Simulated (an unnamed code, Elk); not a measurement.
AgI: a sweep of one setting

```xyz
2
Lattice="0.0000 3.2365 3.2365 3.2365 0.0000 3.2365 3.2365 3.2365 0.0000" Properties=species:S:1:pos:R:3 pbc="T T T"
Ag    0.0000    0.0000    0.0000
I     4.8548    4.8548    4.8548
```

Atom numbers follow the list: Ag1, I2.

Conventional cell: a = 6.473 Å, b = 6.473 Å, c = 6.473 Å, α = 90.00°, β = 90.00°, γ = 90.00°. Ag (atom 1) has 4 I at 2.80 Å as nearest neighbours. I (atom 2) is surrounded by 4 Ag at 2.80 Å.

The cell is COD entry 9008829, as deposited and not checked against the literature; nothing was relaxed. It differs from other determinations.

No spin–orbit coupling, which matters for the heavy atoms here.

Sphere radii of the base run: Ag 2.44, I 2.44 bohr.

Method: DFT, PBE, all-electron APW+lo, Dirac cores, scalar-relativistic bands in Elk 11.2.3 with local patches.

Sampling and basis: a Γ-centred 7×7×7 k mesh, Fermi–Dirac smearing of 0.0136 eV, R·Kmax = 8 on the mean sphere radius, lmax = 10, no spin polarisation; the unnamed code's LAPW agrees with Elk's plain run of this crystal within 0.15 eV in the gap (where the two part, Elk's levels and gaps are left out). One setting is then changed at a time. Where lmaxapw falls under 7, lmaxo is cut to it too; an energy that falls with a smaller angular cutoff is a truncation error, not a better state.

```json
{"lmaxapw": "10 (base)", "free energy less the base's (meV/atom)": "0.0", "gap on the mesh (eV)": "1.330", "Ag1 1s below the valence-band top (eV)": "25311.84", "charge in the sphere of Ag1 (e)": "45.573", "loops": "17", "basis size at Γ": "316"}
{"lmaxapw": "4", "free energy less the base's (meV/atom)": "-121", "gap on the mesh (eV)": "1.352", "Ag1 1s below the valence-band top (eV)": "25311.85", "charge in the sphere of Ag1 (e)": "45.571", "loops": "17", "basis size at Γ": "316"}
{"lmaxapw": "5", "free energy less the base's (meV/atom)": "-35.3", "gap on the mesh (eV)": "1.333", "Ag1 1s below the valence-band top (eV)": "25311.84", "charge in the sphere of Ag1 (e)": "45.573", "loops": "17", "basis size at Γ": "316"}
{"lmaxapw": "6", "free energy less the base's (meV/atom)": "-13.7", "gap on the mesh (eV)": "1.330", "Ag1 1s below the valence-band top (eV)": "25311.84", "charge in the sphere of Ag1 (e)": "45.573", "loops": "17", "basis size at Γ": "316"}
{"lmaxapw": "8", "free energy less the base's (meV/atom)": "-2.0", "gap on the mesh (eV)": "1.330", "Ag1 1s below the valence-band top (eV)": "25311.84", "charge in the sphere of Ag1 (e)": "45.573", "loops": "17", "basis size at Γ": "316"}
{"lmaxapw": "12", "free energy less the base's (meV/atom)": "0.1", "gap on the mesh (eV)": "1.330", "Ag1 1s below the valence-band top (eV)": "25311.84", "charge in the sphere of Ag1 (e)": "45.573", "loops": "17", "basis size at Γ": "316"}
```

Wall time of the runs with 2 atoms in the input: unnamed code, 31 s. They ran on one thread of Intel Xeon Platinum 8259CL (Skylake/Cascade Lake) or Intel Xeon Platinum 8488C (Sapphire Rapids), where recorded. The times give a sense of scale. Some hosts were shared, so the times are rough. The unnamed code was a development build.
